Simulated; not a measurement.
Input, command and steps of a relaxation.

```yaml
crystal:
  lattice:
    - [6.8916167443, 0.0, 0.0]
    - [-3.4458083721, 5.9683151737, 0.0]
    - [0.0, 0.0, 5.07584375]
  atoms:
    - { symbol: Ba, position: [0.66666667, 0.33333333, 0.25] }
    - { symbol: Ba, position: [0.33333333, 0.66666667, 0.75] }
    - { symbol: Ge, position: [0.87456857, 0.74913714, 0.75] }
    - { symbol: Ge, position: [0.25086286, 0.12543143, 0.75] }
    - { symbol: Ge, position: [0.87456857, 0.12543143, 0.75] }
    - { symbol: Ge, position: [0.12543143, 0.25086286, 0.25] }
    - { symbol: Ge, position: [0.74913714, 0.87456857, 0.25] }
    - { symbol: Ge, position: [0.12543143, 0.87456857, 0.25] }
basis:
  ecutwfc: 420
kpoints:
  mp_grid: { grid: [3, 3, 4] }
hamiltonian:
  xc: pbe
scf:
  occupations: { method: gaussian, width: 0.1 }
  lower_state_search: "off"
output:
  forces: true
  stress: true
  eigenvalues: true
relax:
  adjacent_minimum: "off"
  f_tol: 0.04
  max_steps: 70
  cell: { stress_tol: 0.4 }
```

```bash
dft run input.yaml --threads 1 --pin off --max-ram 2560MiB --backend cpu --events-out ev --progress --plain --runs-dir out
```

Method: DFT PBE, scalar-relativistic, plane waves, PAW.

Of 6 frames 5 are shown, positions in Å and forces in eV/Å; the SCF threshold varies from step to step. Steps run on the plane waves of an earlier cell, with a Pulay correction in the pressure. The basis is chosen afresh for the last frame, the zero of the energies, and at times for earlier ones too; energy and pressure step there, also at an unchanged geometry.

```xyz
8
Lattice="6.8916 0.0000 0.0000 -3.4458 5.9683 0.0000 0.0000 0.0000 5.0758" Properties=species:S:1:pos:R:3:forces:R:3 pbc="T T T" step=1 free_energy_over_end_meV_per_atom=52.45 pressure_GPa=0.77
Ba    3.4458    1.9894    1.2690    0.0000    0.0000    0.0000
Ba    0.0000    3.9789    3.8069    0.0000    0.0000    0.0000
Ge    3.4458    4.4711    3.8069    0.0000   -0.8467    0.0000
Ge    1.2966    0.7486    3.8069    0.7333    0.4234    0.0000
Ge    5.5950    0.7486    3.8069   -0.7333    0.4234    0.0000
Ge    0.0000    1.4972    1.2690    0.0000    0.8467    0.0000
Ge    2.1492    5.2197    1.2690   -0.7333   -0.4234    0.0000
Ge   -2.1492    5.2197    1.2690    0.7333   -0.4234    0.0000
8
Lattice="6.9329 0.0000 0.0000 -3.4664 6.0041 0.0000 0.0000 0.0000 4.8887" Properties=species:S:1:pos:R:3:forces:R:3 pbc="T T T" step=2 free_energy_over_end_meV_per_atom=9.26 pressure_GPa=-0.02
Ba    3.4664    2.0014    1.2222    0.0000    0.0000    0.0000
Ba    0.0000    4.0027    3.6666    0.0000    0.0000    0.0000
Ge    3.4664    4.4384    3.6666    0.0000   -0.0867    0.0000
Ge    1.3559    0.7828    3.6666    0.0751    0.0433    0.0000
Ge    5.5770    0.7828    3.6666   -0.0751    0.0433    0.0000
Ge    0.0000    1.5656    1.2222    0.0000    0.0867    0.0000
Ge    2.1106    5.2213    1.2222   -0.0751   -0.0433    0.0000
Ge   -2.1106    5.2213    1.2222    0.0751   -0.0433    0.0000
8
Lattice="7.0738 0.0000 0.0000 -3.5369 6.1261 0.0000 0.0000 0.0000 4.6412" Properties=species:S:1:pos:R:3:forces:R:3 pbc="T T T" step=3 free_energy_over_end_meV_per_atom=8.33 pressure_GPa=0.58
Ba    3.5369    2.0420    1.1603    0.0000    0.0000    0.0000
Ba    0.0000    4.0841    3.4809    0.0000    0.0000    0.0000
Ge    3.5369    4.5174    3.4809    0.0000    0.2602    0.0000
Ge    1.3932    0.8044    3.4809   -0.2253   -0.1301    0.0000
Ge    5.6806    0.8044    3.4809    0.2253   -0.1301    0.0000
Ge    0.0000    1.6087    1.1603    0.0000   -0.2602    0.0000
Ge    2.1437    5.3217    1.1603    0.2253    0.1301    0.0000
Ge   -2.1437    5.3217    1.1603   -0.2253    0.1301    0.0000
8
Lattice="7.0315 0.0000 0.0000 -3.5158 6.0895 0.0000 0.0000 0.0000 4.7798" Properties=species:S:1:pos:R:3:forces:R:3 pbc="T T T" step=4 free_energy_over_end_meV_per_atom=0.21 pressure_GPa=-0.24
Ba    3.5158    2.0298    1.1950    0.0000    0.0000    0.0000
Ba    0.0000    4.0597    3.5849    0.0000    0.0000    0.0000
Ge    3.5158    4.5058    3.5849    0.0000    0.0260    0.0000
Ge    1.3715    0.7919    3.5849   -0.0225   -0.0130    0.0000
Ge    5.6600    0.7919    3.5849    0.0225   -0.0130    0.0000
Ge    0.0000    1.5837    1.1950    0.0000   -0.0260    0.0000
Ge    2.1442    5.2976    1.1950    0.0225    0.0130    0.0000
Ge   -2.1442    5.2976    1.1950   -0.0225    0.0130    0.0000
8
Lattice="7.0385 0.0000 0.0000 -3.5193 6.0955 0.0000 0.0000 0.0000 4.7598" Properties=species:S:1:pos:R:3:forces:R:3 pbc="T T T" step=6 free_energy_over_end_meV_per_atom=0.00 pressure_GPa=-0.09
Ba    3.5193    2.0318    1.1900    0.0000    0.0000    0.0000
Ba    0.0000    4.0637    3.5699    0.0000    0.0000    0.0000
Ge    3.5193    4.5115    3.5699    0.0000    0.0239    0.0000
Ge    1.3718    0.7920    3.5699   -0.0207   -0.0119    0.0000
Ge    5.6667    0.7920    3.5699    0.0207   -0.0119    0.0000
Ge    0.0000    1.5840    1.1900    0.0000   -0.0239    0.0000
Ge    2.1474    5.3035    1.1900    0.0207    0.0119    0.0000
Ge   -2.1474    5.3035    1.1900   -0.0207    0.0119    0.0000
```

The run took 45 s on 1 thread of Intel(R) Xeon(R) Platinum 8375C CPU @ 2.90GHz (Ice Lake) (shared host), peak memory 0.56 GiB.

The k mesh is coarse.